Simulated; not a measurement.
LiBr (P6_3mc), zone-centre modes

Method: DFT PBEsol, scalar-relativistic, plane waves, PAW. Cutoff 420 eV, Γ-centred 6×6×4 k-points, Gaussian smearing of 0.05 eV. No spin polarisation.

Zero of the scan (relaxed at this level; this wurtzite form isn't the usual structure):

```
Li Br
1.0
     4.13282    0.00000    0.00000
    -2.06641    3.57913    0.00000
     0.00000    0.00000    6.62158
Li Br
2 2
Cartesian
  2.0664 1.1930 5.8125
  0.0000 2.3861 2.5017
  2.0664 1.1930 3.2921
  0.0000 2.3861 6.6029
```

Harmonic modes by finite displacements of 0.02 Å, without the LO–TO term.

**Question.** At this geometry, is the structure stable against these modes?

**Answer.** Yes: no mode is imaginary beyond 10 cm⁻¹, and only the three translations lie near zero.

**Question.** List the wavenumbers in cm⁻¹.

**Answer.** 0, 0, 0, 43, 43, 112, 280, 292, 292, 295, 295, 336.

Cost: 1 run of about 0.44 core-minutes, on Arm Neoverse V1 (shared hosts).